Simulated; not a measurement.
A calculation with the program of ScAs (native input, structure typed inline):

The input input.yaml:

```yaml
crystal:
  lattice:
    - [3.86363145, 0.0, 0.0]
    - [1.931815725, 3.3460029866, 0.0]
    - [1.931815725, 1.1153343289, 3.1546418689]
  atoms:
    - { symbol: As, position: [0.5, 0.5, 0.5] }
    - { symbol: Sc, position: [0.0, 0.0, 0.0] }
hamiltonian:
  xc: { exchange: b88, correlation: pbe }
  pseudopotentials: { kind: paw_fr }
  dispersion: d4
magnetization:
  noncollinear: true
  spin_orbit: true
kpoints:
  mp_grid: { grid: [8, 8, 8] }
  band_path:
    path:
      - [[0.0, 0.0, 0.0], [0.5, 0.0, 0.5], [0.5, 0.25, 0.75], [0.375, 0.375, 0.75], [0.0, 0.0, 0.0], [0.5, 0.5, 0.5], [0.625, 0.25, 0.625], [0.5, 0.25, 0.75], [0.5, 0.5, 0.5], [0.375, 0.375, 0.75]]
      - [[0.625, 0.25, 0.625], [0.5, 0.0, 0.5]]
    npoints: 14
scf:
  occupations: { method: tetrahedron }
  n_extra_bands: 6
output:
  forces: true
  stress: true
  fatbands: false
```

Potentials or basis: built-in PAW.

Command:

```console
$ dft run input.yaml --threads 2 --pin off --max-ram 5120MiB --backend cpu --events-out ev --progress --plain --runs-dir out
```

Question: Write the same calculation in another form: ASE script, structure from a P1 CIF.

Answer: As run:

run.py

```python
import json

import ase.io
import numpy as np

import dft as az

atoms = ase.io.read("ScAs.cif")
atoms.info.pop("occupancy", None)

calculation = (
    az.Crystal.from_ase(atoms)
    .calculation()
    .kpoints(8, 8, 8)
    .functional(exchange="b88", correlation="pbe", dispersion="d4")
    .pseudopotentials(kind="paw_fr")
    .spin("noncollinear", soc=True)
    .scf(extra_bands=6)
    .occupations(method="tetrahedron")
    .band_structure(path=(((0.0, 0.0, 0.0), (0.5, 0.0, 0.5), (0.5, 0.25, 0.75), (0.375, 0.375, 0.75), (0.0, 0.0,
        0.0), (0.5, 0.5, 0.5), (0.625, 0.25, 0.625), (0.5, 0.25, 0.75), (0.5, 0.5, 0.5), (0.375, 0.375, 0.75)),
        ((0.625, 0.25, 0.625), (0.5, 0.0, 0.5))), intervals=14)
    .forces()
    .stress()
)
outcome = calculation.run(threads=2, events_out="events.jsonl")

report = outcome.report
for line in open("events.jsonl"):
    event = json.loads(line)
    if event["event"] == "scf_iter":
        d = event["data"]
        print(f"SCF {d['iter']:3d}  HF = {d['harris_foulkes_ev']:.6f} eV  dr2 = {d['dr2_ev']:.2e} eV")
    elif event["event"] in ("relax_step", "md_step"):
        d = event["data"]
        print(f"{event['event']} {d['step']:3d}  E = {d['lagrangian_ev']:.6f} eV")
np.set_printoptions(precision=5, suppress=True, linewidth=110)
print("converged:", report["converged"], "after", report["n_iterations"], "iterations")
print(f"free energy {report['free_energy_ev']:.6f} eV, Fermi level {report['fermi_energy_ev']:.4f} eV")
for key in ("band_edges_ev", "magnetization_mub", "site_moments_mub", "site_moments_nc_mub", "forces_ev_ang",
                "stress_gpa"):
    if report.get(key) is not None:
        print(key, np.array(report[key]), sep="\n")
```

Contents of ScAs.cif:

```cif
data_ScAs
_cell_length_a 3.86363145
_cell_length_b 3.86363145
_cell_length_c 3.86363145
_cell_angle_alpha 60.00000000
_cell_angle_beta 60.00000000
_cell_angle_gamma 60.00000000
_space_group_name_H-M_alt 'P1'
_space_group_name_Hall 'P 1'
_space_group_IT_number 1
loop_
_space_group_symop_operation_xyz
'x,y,z'
loop_
_atom_site_label
_atom_site_type_symbol
_atom_site_symmetry_multiplicity
_atom_site_Wyckoff_symbol
_atom_site_fract_x
_atom_site_fract_y
_atom_site_fract_z
_atom_site_occupancy
As1 As 1 a 0.5000000000 0.5000000000 0.5000000000 1
Sc1 Sc 1 a 0.0000000000 0.0000000000 0.0000000000 1
```

Potentials or basis: built-in PAW.

Launch:

```console
$ python run.py
```

Both were run:

|  | native input, structure typed inline | ASE script, structure from a P1 CIF |
| --- | --- | --- |
| Pressure | -4.8 GPa | -4.8 GPa |
| Band gap on the k mesh | none (metal or under the smearing width) | none (metal or under the smearing width) |

Keys that steer only the numerical path or the files written may differ.

Caveat: the potentials were made for another functional, which shifts forces and pressure; pairwise dispersion overbinds metals, which lowers pressure and volume; with tetrahedron occupations forces and stress needn't match the slope of the energy; the dispersion damping was fitted for another functional or another form of the correction.

Time and hardware: of two timed runs behind this (inputs of 2 atoms), the shorter took 11 s of wall time and the longer 12 s, on 2 threads of Arm Neoverse V2. The hosts were shared, and the program was a development build.
